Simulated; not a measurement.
Several inputs for Ta3N5

Cell: a measured structure from the Crystallography Open Database (COD), taken as it stands.

```cif
data_Ta3N5
_symmetry_space_group_name_H-M 'Cmcm'
_symmetry_Int_Tables_number 63
_cell_length_a 3.8862
_cell_length_b 10.2118
_cell_length_c 10.2624
_cell_angle_alpha 90.000
_cell_angle_beta 90.000
_cell_angle_gamma 90.000
loop_
_atom_site_label
_atom_site_type_symbol
_atom_site_symmetry_multiplicity
_atom_site_Wyckoff_symbol
_atom_site_fract_x
_atom_site_fract_y
_atom_site_fract_z
Ta1 Ta 4 c 0.5000 0.6971 0.2500
Ta3 Ta 8 f 0.5000 0.6345 0.5591
N7 N 4 c 0.5000 0.2632 0.2500
N9 N 8 f 0.5000 0.5470 0.1195
N13 N 8 f 0.5000 0.8086 0.0738
```

One atom of each set is listed; the run and its k-mesh use a cell of 16 atoms with edges of 5.46, 5.46, 10.26 Å.

Reference run. All values are calculated (DFT, PBE, plane waves and PAW, scalar-relativistic, 420 eV cutoff, Γ-centred 8×8×3 k-points, Fermi–Dirac smearing 0.02 eV), not measured.

It gives V_zz (10²¹ V/m²) Ta1 -9.99 (η 0.20), N9 -2.41 (η 0.87), among others. Each of these runs changes the input as listed (caps on SCF iterations aside):

A. hamiltonian.hubbard: not typed → {sites: [{species: Ta, l: d, u_eff: 5.0}], double_counting: fll}
B. basis.ecutrho_ratio: not typed → 6

Q: Which of these changes matter for the gradients?

A: 

| run | Ta1 V_zz (η) | N9 V_zz (η) | largest change of a gradient tensor, all atoms | note |
| --- | --- | --- | --- | --- |
| A | -10.03 (0.02) | -1.51 (0.65) | 1.66 | converged |
| B | -9.99 (0.20) | -2.40 (0.87) | 0.01 | converged |

Run A moves them most, on Ta3 (V_zz from 9.61 to 10.85); against its own size the tensor moves most on N9 among sites above 0.3 (by 1.01, V_zz from -2.41 to -1.51).

On the reference run: At this cell the PBE pressure is 5 GPa, so with PBE the cell would grow if it were relaxed. Without spin–orbit coupling the gradients at and beside Ta can be off by some per cent, at some sites by more. With these PAW files V_zz is typically within 2 to 3 % of all-electron values, but misses above 10 % occur on Ta.

Timing: 3 timed runs behind this (inputs of 16 atoms) needed 14 to 21 s of wall time each, on 4 threads of Arm Neoverse V2. Launch command: `dft run input.yaml --threads 4 --pin off --max-ram 8192MiB --backend cpu --events-out ev --progress --plain --runs-dir out`. The hosts were shared, and the program was a development build.
